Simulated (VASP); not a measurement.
# WS2 (R3m) in VASP: a series of runs

Runs on WS2. Level: PBEsol+D3(BJ). Tasks: relaxation of cell and atoms, vibrations by finite differences.

Everything below comes from runs of VASP 6.6.1. Logs are shortened: lines on timing, memory, paths and dates and some standing lists are left out, and cuts for length are marked.

### Step 1. Starting point

The structure is trigonal, space group R3m (No. 160). Conventional cell: a = 3.158 Å, b = 3.158 Å, c = 18.490 Å, α = 90.00°, β = 90.00°, γ = 120.00°. Around W (site symmetry 3m) lie 6 S at 2.39 to 2.42 Å. Around S (site symmetry 3m) lie 3 W at 2.39 Å. S (site symmetry 3m) is surrounded by 3 W at 2.42 Å.

Measurements of this composition are mostly on another form, of space group No. 194.

### Step 2. Relaxation of cell and atoms, PBEsol+D3(BJ)

Input file INCAR:

```
  PREC = Accurate
  ENCUT = 520
  EDIFF = 1E-7
  ISMEAR = 0
  SIGMA = 0.02
  LREAL = F
  LASPH = T
  NELM = 80
  ALGO = Normal
  ISIF = 3
  LWAVE = F
  LCHARG = F
  GGA = PS
  IVDW = 12
  IBRION = 2
  NSW = 80
  EDIFFG = -0.002
  KPAR = 4
```

Input file KPOINTS:

```
Automatic mesh
0
Gamma
  6 6 6
```

Input file POSCAR:

```
WS2
1.0
    1.5790000000      0.9116360800      6.1633333300
   -1.5790000000      0.9116360800      6.1633333300
    0.0000000000     -1.8232721500      6.1633333300
W S
1 2
Direct
    0.0000000000      0.0000000000      0.0000000000
    0.2497000000      0.2497000000      0.2497000000
    0.4190000000      0.4190000000      0.4190000000
```

Potentials or basis: VASP PAW PBE potentials, release 64 (W_sv, S).

The run is started by

```console
> cat potpaw_PBE.64/W_sv/POTCAR potpaw_PBE.64/S/POTCAR > POTCAR
> mpirun -np 4 vasp_std > vasp.out
```

OUTCAR:

```text
PREC = Accurate
   ENCUT = 520
   EDIFF = 1E-7
   ISMEAR = 0
   LREAL = F
   LASPH = T
   NELM = 80
   ISIF = 3
   GGA = PS
   IVDW = 12
   IBRION = 2
   NSW = 80
   EDIFFG = -0.002
 IVDW          = 12

 ion  position               nearest neighbor table
   1  0.000  0.000  0.000-   2 2.39   2 2.39   2 2.39   3 2.42   3 2.42   3 2.42
   2  0.250  0.250  0.250-   1 2.39   1 2.39   1 2.39
   3  0.419  0.419  0.419-   1 2.42   1 2.42   1 2.42

  LATTYP: Found a trigonal (rhomboedric) cell.
 ALAT       =     6.4273633069
 COS(alpha) =     0.8792940833

  Lattice vectors:

 A1 = (   1.5790000000,   0.9116360800,   6.1633333300)
 A2 = (  -1.5790000000,   0.9116360800,   6.1633333300)
 A3 = (   0.0000000000,  -1.8232721500,   6.1633333300)

Analysis of symmetry for initial positions (statically):
=====================================================================
 Subroutine PRICEL returns:
 Original cell was already a primitive cell.

 Routine SETGRP: Setting up the symmetry group for a
 trigonal (rhombohedral) supercell.

 Subroutine GETGRP returns: Found  6 space group operations
 (whereof  6 operations were pure point group operations)
 out of a pool of 12 trial point group operations.

The static configuration has the point symmetry C_3v.

Analysis of symmetry for dynamics (positions and initial velocities):
=====================================================================
 Subroutine PRICEL returns:
 Original cell was already a primitive cell.

 Routine SETGRP: Setting up the symmetry group for a
 trigonal (rhombohedral) supercell.

 Subroutine GETGRP returns: Found  6 space group operations
 (whereof  6 operations were pure point group operations)
 out of a pool of 12 trial point group operations.

The dynamic configuration has the point symmetry C_3v.

 Subroutine INISYM returns: Found  6 space group operations
 (whereof  6 operations are pure point group operations),
 and found     1 'primitive' translations

----------------------------------------------------------------------------------------

                                     Primitive cell

  volume of cell :      53.2317

  direct lattice vectors                    reciprocal lattice vectors
     1.579000000  0.911636080  6.163333330     0.316656111  0.182821491  0.054083288
    -1.579000000  0.911636080  6.163333330    -0.316656111  0.182821491  0.054083288
     0.000000000 -1.823272150  6.163333330     0.000000000 -0.365642982  0.054083288

  length of vectors
     6.427363307  6.427363307  6.427363306     0.369621147  0.369621147  0.369621147
[... 83 lines left out ...]
   EDIFF  = 0.1E-06   stopping-criterion for ELM
   LREAL  =      F    real-space projection
   EDIFFG = -.2E-02   stopping-criterion for IOM
   NSW    =     80    number of steps for IOM
   IBRION =      2    ionic relax: 0-MD 1-quasi-New 2-CG
   NFREE  =      1    steps in history (QN), initial steepest desc. (CG)
   ISIF   =      3    stress and relaxation
   ISYM   =      2    0-nonsym 1-usesym 2-fastsym
   POTIM  = 0.5000    time-step for ionic-motion
   TEBEG  =    0.0;   TEEND  =   0.0 temperature during run
   PSTRESS=    0.0 pullay stress
   NELECT =      26.0000    total number of electrons
   NUPDOWN=      -1.0000    fix difference up-down
   EMIN   =  10.00;   EMAX   =-10.00  energy-range for DOS
   EFERMI =   0.00;   METHOD = LEGACY
   ISMEAR =     0;   SIGMA  =   0.02  broadening in eV -4-tet -1-fermi 0-gaus
   EFERMI_NEDOS =   21; number of points for ismear=-14 and -15
   IALGO  =     38    algorithm
   IMIX   =      4    mixing-type and parameters
     AMIX     =   0.40;   BMIX     =  1.00
     AMIX_MAG =   1.60;   BMIX_MAG =  1.00
  volume/ion in A,a.u.               =      17.74       119.74
  Fermi-wavevector in a.u.,A,eV,Ry     =   1.289266  2.436359 22.615687  1.662206
  Thomas-Fermi vector in A             =   2.421169
   LORBIT       =      0    0 simple, 1 ext, 2 COOP (PROOUT), +10 PAW based schemes
   GGA     = PS    functional components
   LHFCALC =     F    Hartree Fock is set to
   AEXX    =    0.0000 exact exchange contribution
   IVDW    =    12    specifies the selected vdW correction
   LEPSILON=     F    determine dielectric tensor
   LRPA    =     F    only Hartree local field effects (RPA)
 conjugate gradient relaxation of ions
 non-spin polarized calculation
 Gauss-broadening in eV      SIGMA  =   0.02
  energy-cutoff  :      520.00
  volume of cell :       53.23
 maximum number of plane-waves:      1448
   NGX = 23   NGY = 23   NGZ = 23

--------------------------------------- Ionic step        1  -------------------------------------------

 number of electron      26.0000001 magnetization

 Free energy of the ion-electron system (eV)
  ---------------------------------------------------
  ext. energy  EPLUGINS =         0.00000000
  ---------------------------------------------------
  free energy    TOTEN  =       -25.26155379 eV

  energy without entropy =      -25.26155379  energy(sigma->0) =      -25.26155379

------------------------ aborting loop because EDIFF is reached ----------------------------------------

 Edisp (eV)   -1.15354

 E8    (eV) :    -0.7476
[... 108 lines left out ...]
  FREE ENERGIE OF THE ION-ELECTRON SYSTEM (eV)
  ---------------------------------------------------
  free  energy   TOTEN  =       -26.4374409148 eV

  energy  without entropy=      -26.4374409148  energy(sigma->0) =      -26.43744091

[... ionic steps 4 to 14 ...]

--------------------------------------- Ionic step       15  -------------------------------------------

 number of electron      26.0000000 magnetization

------------------------ aborting loop because EDIFF is reached ----------------------------------------
[... 77 lines left out ...]
--------------------------------------- Ionic step       17  -------------------------------------------

 number of electron      26.0000000 magnetization

 Free energy of the ion-electron system (eV)
  ---------------------------------------------------
  ext. energy  EPLUGINS =         0.00000000
  ---------------------------------------------------
  free energy    TOTEN  =       -25.21812517 eV

  energy without entropy =      -25.21812517  energy(sigma->0) =      -25.21812517

 E-fermi :   8.8518     XC(G=0): -11.6120

 val. band max:        8.6011000873   @ k =   0.5000   0.5000   0.5000
 cond. band min:       9.3189721442   @ k =  -0.1667   0.1667   0.0000
 fundamental gap:      0.7178720568
 Fermi energy:         8.8518020949

 k-point     1 :       0.0000    0.0000    0.0000
  band No.  band energies     occupation
      1     -66.1267      2.00000
      2     -30.4363      2.00000
      3     -30.2053      2.00000
      4     -30.2053      2.00000
      5      -7.5553      2.00000
      6      -5.2286      2.00000
[... 457 lines left out ...]
      4     -30.3565      2.00000
      5      -4.9047      2.00000
      6      -4.8625      2.00000
[... 9 lines left out ...]
     16      11.5861      0.00000
     17      12.6634      0.00000

 [... further k-points ...]

------------------------ aborting loop because EDIFF is reached ----------------------------------------

 Edisp (eV)   -1.25343

 E8    (eV) :    -0.8134
[... 26 lines left out ...]
  FREE ENERGIE OF THE ION-ELECTRON SYSTEM (eV)
  ---------------------------------------------------
  free  energy   TOTEN  =       -26.4715543778 eV

  energy  without entropy=      -26.4715543778  energy(sigma->0) =      -26.47155438

 reached required accuracy - stopping structural energy minimisation
```

OSZICAR:

```text
N       E                     dE             d eps       ncg     rms          rms(c)
DAV:   1     0.197615334612E+03    0.19762E+03   -0.13361E+04  1088   0.152E+03
DAV:   2    -0.172091216371E+02   -0.21482E+03   -0.21111E+03  1350   0.385E+02
DAV:   3    -0.264292578887E+02   -0.92201E+01   -0.91836E+01  1414   0.743E+01
DAV:   4    -0.265512297269E+02   -0.12197E+00   -0.12184E+00  1394   0.922E+00
[... 165 lines left out ...]
       N       E                     dE             d eps       ncg     rms          rms(c)
DAV:   1    -0.252181257673E+02    0.82815E-04   -0.35975E-05  1216   0.834E-02    0.105E-02
DAV:   2    -0.252181253298E+02    0.43754E-06   -0.41773E-06  1101   0.187E-02    0.307E-03
DAV:   3    -0.252181251681E+02    0.16173E-06   -0.49051E-07  1178   0.486E-03    0.106E-03
DAV:   4    -0.252181251709E+02   -0.27881E-08   -0.97728E-08   550   0.274E-03
  17 F= -.26471554E+02 E0= -.26471554E+02  d E =-.342006E-05
```

CONTCAR:

```text
WS2
   1.00000000000000
     1.5603379516846461    0.9008615411112049    5.8433268426313907
    -1.5603379516846461    0.9008615411112049    5.8433268426313907
     0.0000000000000000   -1.8017230728576632    5.8433268427066123
  W               S
     1     2
Direct
     0.0006360434862921    0.0006360434862921    0.0006360434863924
     0.2444882362399014    0.2444882362399014    0.2444882362399770
     0.4235757202738005    0.4235757202738005    0.4235757202736246

  0.00000000E+00  0.00000000E+00  0.00000000E+00
  0.00000000E+00  0.00000000E+00  0.00000000E+00
  0.00000000E+00  0.00000000E+00  0.00000000E+00
```

Wall time 5.5 min (4 MPI ranks of Intel Xeon Platinum 8488C (Sapphire Rapids), shared host); peak memory 0.38 GiB.

What came out:

| Quantity | Value |
| --- | --- |
| Free energy | -26.4716 eV |
| Relaxed volume | 16.43 Å³/atom |
| Relaxed cell | a = 6.115 Å, b = 6.115 Å, c = 6.115 Å, α = 29.57°, β = 29.57°, γ = 29.57° |
| Space group after relaxing (to 0.05 Å) | R3m (No. 160) |
| Energy gained by relaxing | 18.8 meV/atom |
| Ionic steps | 17 |
| Pressure after relaxing | 0.0 GPa |
| Band gap on the k mesh | 0.72 eV, indirect (least direct gap 2.03 eV) |
| Dispersion energy per atom | -0.418 eV |

Step by step:
| step | energy change (eV) | largest force (eV/Å) | pressure (GPa) | volume (Å³) |
| --- | --- | --- | --- | --- |
| 1 | 0.0000 | 0.6005 | -4.09 | 53.23 |
| 2 | 0.0432 | 1.7076 | 8.40 | 49.82 |
| 3 | -0.0224 | 0.4537 | 0.11 | 51.93 |
| 4 | -0.0299 | 0.2918 | -0.74 | 51.59 |
| 5 | -0.0299 | 0.2734 | -0.70 | 51.61 |
| 6 | -0.0373 | 0.0820 | -0.08 | 50.96 |
| 7 | -0.0395 | 0.2581 | 0.50 | 50.39 |
| 8 | -0.0451 | 0.2169 | 0.42 | 50.14 |
| 9 | -0.0553 | 0.0947 | 0.30 | 49.39 |
| 10 | -0.0562 | 0.0408 | 0.31 | 49.05 |
| 11 | -0.0562 | 0.0498 | 0.31 | 49.11 |
| 12 | -0.0564 | 0.0389 | -0.15 | 49.29 |
| 13 | -0.0564 | 0.0299 | -0.07 | 49.26 |
| 14 | -0.0565 | 0.0127 | 0.05 | 49.27 |
| 15 | -0.0565 | 0.0119 | 0.04 | 49.27 |
| 16 | -0.0565 | 0.0030 | -0.01 | 49.29 |
| 17 | -0.0565 | 0.0004 | -0.01 | 49.28 |

Final structure:
```
W S
1.0
     1.56034    0.90086    5.84333
    -1.56034    0.90086    5.84333
     0.00000   -1.80172    5.84333
W S
1 2
Direct
  0.00064 0.00064 0.00064
  0.24449 0.24449 0.24449
  0.42358 0.42358 0.42358
```

Caveat: the PAW data sets were made with another functional, which shifts forces and pressure a little; spin-orbit coupling is left out, which moves the levels of the heavy elements. A k mesh can miss the band edges.

### Step 3. Relaxation of cell and atoms, PBEsol+D3(BJ)

This run uses another cell than the first one, of 16.43 Å³/atom, 0.926 times its volume.

INCAR is that of step 2.

KPOINTS is that of step 2.

Input file POSCAR:

```
WS2                                     
1.0
    1.5603379517      0.9008615411      5.8433268426
   -1.5603379517      0.9008615411      5.8433268426
    0.0000000000     -1.8017230729      5.8433268427
  W               S             
     1     2
Direct
     0.0006360434862921    0.0006360434862921    0.0006360434863924
     0.2444882362399014    0.2444882362399014    0.2444882362399770
     0.4235757202738005    0.4235757202738005    0.4235757202736246
```

Potentials or basis: VASP PAW PBE potentials, release 64 (W_sv, S).

The run is started by

```console
> cat potpaw_PBE.64/W_sv/POTCAR potpaw_PBE.64/S/POTCAR > POTCAR
> mpirun -np 4 vasp_std > vasp.out
```

Run time: 70 s. Hardware: 4 MPI ranks of Intel Xeon Platinum 8488C (Sapphire Rapids), shared host; peak memory 0.35 GiB.

Results (log left out):

```
Free energy                : -26.4699 eV
Energy gained by relaxing  : 0.0 meV/atom
Ionic steps                : 5
Pressure after relaxing    : 0.0 GPa
Band gap on the k mesh     : 0.72 eV, indirect (least direct gap 2.03 eV)
Dispersion energy per atom : -0.418 eV
```

Final structure:
```
W S
1.0
     1.56032    0.90085    5.84315
    -1.56032    0.90085    5.84315
     0.00000   -1.80170    5.84315
W S
1 2
Direct
  0.00064 0.00064 0.00064
  0.24449 0.24449 0.24449
  0.42358 0.42358 0.42358
```

Levels at points of the mesh, in eV from the valence-band top:
```csv
k point,band 10,band 11,band 12,band 13,band 14,band 15,band 16,band 17
"(0.00, 0.00, 0.00)",-2.46,-2.46,-1.66,-1.25,2.03,2.03,2.46,2.46
"(0.50, 0.00, 0.00)",-4.44,-2.76,-2.02,-1.86,2.29,2.40,3.53,3.57
"(0.50, 0.50, 0.00)",-4.27,-3.63,-2.27,-1.80,2.21,2.59,3.08,4.44
"(0.50, 0.50, 0.50)",-3.74,-2.39,-2.39,0.00,2.12,2.12,2.27,2.27
```

Caveat: the PAW data sets were made with another functional, which shifts forces and pressure a little; spin-orbit coupling is left out, which moves the levels of the heavy elements. A k mesh can miss the band edges.

### Step 4. Vibrations by finite differences, PBEsol+D3(BJ)

This run uses another cell than the first one, of 16.43 Å³/atom, 0.926 times its volume.

Input file INCAR:

```
  PREC = Accurate
  ENCUT = 520
  EDIFF = 1E-8
  ISMEAR = 0
  SIGMA = 0.02
  LREAL = F
  LASPH = T
  NELM = 80
  ALGO = Normal
  ISIF = 2
  LWAVE = F
  LCHARG = F
  GGA = PS
  IVDW = 12
  NBANDS = 20
  IBRION = 6
  NFREE = 2
  POTIM = 0.015
  NSW = 1
  KPAR = 4
```

KPOINTS is that of step 3.

Input file POSCAR:

```
WS2                                     
1.0
    1.5603204281      0.9008514238      5.8431524872
   -1.5603204281      0.9008514238      5.8431524872
   -0.0000000000     -1.8017028384      5.8431524873
  W               S             
     1     2
Direct
     0.0006360138898107    0.0006360138898107    0.0006360138899102
     0.2444881293101140    0.2444881293101140    0.2444881293101850
     0.4235758568000766    0.4235758568000766    0.4235758567998990
```

The run is started by

```console
> cat potpaw_PBE.64/W_sv/POTCAR potpaw_PBE.64/S/POTCAR > POTCAR
> mpirun -np 4 vasp_std > vasp.out
```

Run time: 7.1 min. Hardware: 4 MPI ranks of Intel Xeon Platinum 8488C (Sapphire Rapids), shared host; peak memory 0.49 GiB.

The run converged. Its results:

- Highest phonon frequency at Γ, LO-TO splitting left out: 440 cm⁻¹
- Dispersion energy per atom: -0.418 eV

Phonon frequencies in cm⁻¹ (negative: imaginary):
| q point | frequencies |
| --- | --- |
| (0.000, 0.000, 0.000) | 0 0 0 305 305 359 359 431 440 |

Caveat: the PAW data sets were made with another functional, which shifts forces and pressure a little.
